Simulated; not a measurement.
# K2S: the effect of functional

K2S:

```xyz
3
Lattice="0.0000 3.7315 3.7315 3.7315 0.0000 3.7315 3.7315 3.7315 0.0000" Properties=species:S:1:pos:R:3 pbc="T T T"
K     1.8657    1.8657    1.8657
K     5.5972    5.5972    5.5972
S     0.0000    0.0000    0.0000
```

The cell is a database's computed one.

The cell isn't the ideal one: volume scaled by 1.02.

Alike in all runs:

* Program: an electronic-structure code
* Task: single point
* Potentials or basis: all-electron LAPW, scalar-relativistic
* Basis error allowed: 0.002 eV/atom
* k mesh: 6 × 6 × 6
* Occupations: fermi-dirac, width 0.05 eV
* Spin: no spin polarisation

```tsv
functional	cutoff	gap on the mesh (eV)	pressure (GPa)
LDA	117 eV (chosen from the basis error)	?	?
PBEsol	118 eV (chosen from the basis error)	2.22	-0.9
r2SCAN	118 eV (chosen from the basis error)	2.70	-0.4
```

Problem. What does the run with functional LDA give?

Solution. gap on the mesh 2.05 eV; pressure -2.0 GPa.

A k mesh can miss the band edges.

Wall time of the runs with 3 atoms in the input: LDA single point, 1.7 s; PBEsol single point, 1.8 s; r2SCAN single point, 2.7 s. They ran on 2 threads of Arm Neoverse V1. This isn't a like-for-like benchmark. The hosts were shared, and the program was a development build.
